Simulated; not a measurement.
Input and command of a plane-wave DFT calculation:

```yaml
crystal:
  lattice:
    - [2.6717856673, 0.0, 0.0]
    - [-1.3358928337, 2.3138342614, 0.0]
    - [0.0, 0.0, 2.57894308]
  atoms:
    - { symbol: Cr, position: [0.6666666667, 0.3333333333, 0.5], spin: 3.0 }
    - { symbol: "N", position: [0.3333333333, 0.6666666667, 0.0] }
basis:
  ecutwfc: 420
kpoints:
  mp_grid: { grid: [6, 6, 6] }
hamiltonian:
  xc: pbesol
scf:
  occupations: { method: gaussian, width: 0.1 }
  lower_state_search: "off"
  max_iter: 60
output:
  forces: true
  stress: true
  eigenvalues: true
  populations: true
magnetization:
  spin_polarized: true
```

```bash
dft run input.yaml --threads 1 --pin off --max-ram 1331MiB --backend cpu --events-out ev --progress --plain --runs-dir out
```

Processor: Arm Neoverse N1, 1 thread, on a host shared with other jobs.

Task: Estimate time, memory and problem size.

Result: About 6.3 s on 1 thread of Arm Neoverse N1, on a shared host, peak memory 0.26 GiB. It solves 15 bands at 28 k points (the mesh reduced by the symmetry that the task leaves, which can be less than the crystal's) with about 315 plane waves, in 19 SCF iterations.
